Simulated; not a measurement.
Write the native input for the program that does the following.

```
Task                : relaxation of cell and atoms
Functional          : r2SCAN
Dispersion          : D3(BJ)+ATM
Potentials or basis : all-electron LAPW, scalar-relativistic
Basis error allowed : 0.002 eV/atom
k mesh              : 7 × 7 × 4
Occupations         : fermi-dirac, width 0.05 eV
Spin                : no spin polarisation
```

The system is CdS (Greenockite).

```xyz
4
Lattice="4.1500 0.0000 0.0000 -2.0750 3.5940 0.0000 0.0000 0.0000 6.7370" Properties=species:S:1:pos:R:3 pbc="T T T"
Cd    2.0750    1.1980    3.3685
Cd    0.0000    2.3960    0.0000
S     2.0750    1.1980    5.8949
S     0.0000    2.3960    2.5264
```

These files were run (other wordings do the same):

input.yaml

```yaml
crystal:
  lattice:
    - [4.15, 0.0, 0.0]
    - [-2.075, 3.5940054257, 0.0]
    - [0.0, 0.0, 6.737]
  atoms:
    - { symbol: Cd, position: [0.6666666667, 0.3333333333, 0.5] }
    - { symbol: Cd, position: [0.3333333333, 0.6666666667, 0.0] }
    - { symbol: S, position: [0.6666666667, 0.3333333333, 0.875] }
    - { symbol: S, position: [0.3333333333, 0.6666666667, 0.375] }
kpoints:
  mp_grid: { grid: [7, 7, 4] }
scf:
  occupations: { method: fermi_dirac, width: 0.05 }
hamiltonian:
  xc: r2scan
  dispersion: d3bjatm
  pseudopotentials: { kind: all_electron, lapw: { basis_error: 0.002 } }
output:
  forces: true
  stress: true
relax:
  f_tol: 0.01
  max_steps: 60
  cell: {}
```

Potentials or basis: all-electron LAPW, scalar-relativistic.

Launch:

```console
$ dft run input.yaml --threads 2 --pin off --max-ram 6144MiB --backend cpu --events-out ev --progress --plain --runs-dir out
```

Results of the run:

The relaxed volume is 25.10 Å³/atom. The relaxed cell is a = 4.146 Å, b = 4.146 Å, c = 6.744 Å, α = 90.00°, β = 90.00°, γ = 120.00°, the space group after relaxing (to 0.05 Å) is P6_3mc (No. 186) and the energy gained by relaxing is 0.3 meV/atom. The ionic steps are 4. The pressure after relaxing is 0.0 GPa and the band gap on the k mesh is 1.66 eV.

Caveat: an odd mesh through Γ misses points on the zone boundary, where band edges often lie.

Wall time 39 s on 2 threads of Arm Neoverse V2, on a shared host, peak memory 0.47 GiB.
